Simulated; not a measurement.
## Time and memory for BiSe

```yaml
crystal:
  lattice:
    - [0.0, 2.995, 2.995]
    - [2.995, 0.0, 2.995]
    - [2.995, 2.995, 0.0]
  atoms:
    - { symbol: Bi, position: [0.0, 0.0, 0.0] }
    - { symbol: Se, position: [0.5, 0.5, 0.5] }
kpoints:
  mp_grid: { grid: [13, 13, 13] }
scf:
  occupations: { method: fermi_dirac, width: 0.02 }
hamiltonian:
  xc: pbe
  pseudopotentials: { kind: paw }
output:
  forces: true
  stress: true
  populations: true
  efg: { quadrupole_moments_barn: { Bi: -0.516 }, contact_densities: true }
  write_density: true
  write_potential: true
  elf: true
  volumetric_format: npy
```

```sh
dft run input.yaml --threads 1 --pin off --max-ram 3072MiB --backend cpu --events-out ev --progress --plain --runs-dir out
```

It runs on 1 thread of Intel Xeon 6975P-C (Granite Rapids) (x86_64; 16 cores open to the job, memory cap 3.0 GiB, no GPU), a shared host with a load of 0.6 a core.

**Question.** Estimate the wall time and the peak memory.

**Answer.** About 4.7 s of wall time (4.6 s of CPU time) and 0.53 GiB. The run holds 31 valence electrons in 20 bands, about 1067 plane waves a k-point and 84 irreducible k-points, and took 6 SCF iterations. Times on a shared host vary by tens of per cent.
